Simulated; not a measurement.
# PbF2, one structure, two calculations

Cell: a Materials Project structure (computed, not necessarily an observed phase), atoms as given.

Space group Pnma (No. 62); a = 6.4081, b = 3.8796, c = 7.6638 Å.

| site | Wyckoff | site symmetry | x | y | z |
| --- | --- | --- | --- | --- | --- |
| Pb | 4c | .m. | 0.2551 | 0.2500 | 0.8941 |
| F5 | 4c | .m. | 0.4741 | 0.2500 | 0.1535 |
| F9 | 4c | .m. | 0.6408 | 0.7500 | 0.4349 |

One atom of each set is listed.

First run. All values are calculated (DFT, PBE, plane waves and PAW, scalar-relativistic, 420 eV cutoff, Γ-centred 4×6×3 k-points, Fermi–Dirac smearing 0.02 eV), not measured.

```json
{"site": "Pb", "V_zz (10²¹ V/m²)": "-3.65", "η": "0.60"}
{"site": "F5", "V_zz (10²¹ V/m²)": "1.20", "η": "0.85"}
{"site": "F9", "V_zz (10²¹ V/m²)": "-2.03", "η": "0.40"}
```

Second run. The same atoms and settings, except that the functional is r2SCAN and the cutoff is 500 eV.

(1) Given the first result, estimate the second.

## Answers

(1) 

```tsv
site	V_zz	η	change of V_zz
Pb	-3.92	0.57	-0.27
F5	1.17	0.72	-0.03
F9	-1.97	0.34	+0.06
```

The largest change of V_zz is on Pb, from -3.65 to -3.92. In per cent, |V_zz| changes by +7 on Pb, -3 on F (all sites that start above 0.5).

Spin–orbit coupling is left out, which by the program's warning shifts gradients at and beside heavy atoms such as Pb by some per cent, and by up to a factor of two.

Of two timed runs behind this (inputs of 12 atoms), the shorter needed 19 s of wall time and the longer 27 s, on one thread of Intel Xeon 6975P-C (Granite Rapids). Launch command: `dft run input.yaml --threads 1 --pin off --max-ram 2560MiB --backend cpu --events-out ev --progress --plain --runs-dir out`. The hosts were shared, and the program was a development build.
